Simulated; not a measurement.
Al2O3:

```xyz
5
Lattice="1.5008 0.8665 5.7667 -1.5008 0.8665 5.7667 0.0000 -1.7330 5.7667" Properties=species:S:1:pos:R:3 pbc="T T T"
Al    0.0000    0.0000    5.3066
Al    0.0000    0.0000   13.9623
O     0.0000    0.0000    3.3475
O     0.0000    0.0000    7.2293
O     0.0000    0.0000   16.8128
```

Measurements of this composition are mostly on another form, of space group No. 167.

Base run:

- Program: an electronic-structure code
- Functional: r2SCAN
- Potentials or basis: built-in PAW
- Cutoff: 500 eV (not typed: the program's choice for these potentials)
- k mesh: 10 × 10 × 10
- Occupations: fermi-dirac, width 0.05 eV
- Spin: no spin polarisation

Its results: band gap on the k mesh 5.09 eV, direct; pressure 0.7 GPa; largest force 0.023 eV/Å.

The run is repeated on the same cell with these changes: functional from r2SCAN to LDA; cutoff from 500 eV (not typed: the program's choice for these potentials) to 420 eV (not typed: the program's choice for these potentials). What comes out?

Band gap on the k mesh 4.22 eV, direct; pressure -3.9 GPa; largest force 0.019 eV/Å.

r2SCAN gives the wider gap, since meta-GGAs in the generalised Kohn-Sham scheme recover part of the derivative discontinuity.

Caveats: the PAW data sets come from PBE, with cores solved anew for the run's functional, which leaves a small shift of forces and pressure.

Wall time of the runs with 5 atoms in the input: LDA band structure, 13 s; r2SCAN band structure, 20 s. They ran on one thread of Intel Xeon at 2.3 GHz. Launch command: `dft run input.yaml --threads 1 --pin off --max-ram 3584MiB --backend cpu --events-out ev --progress --plain --runs-dir out`. The times give a sense of scale, and aren't a controlled comparison. The hosts were shared, so the times are rough. The program was a development build.
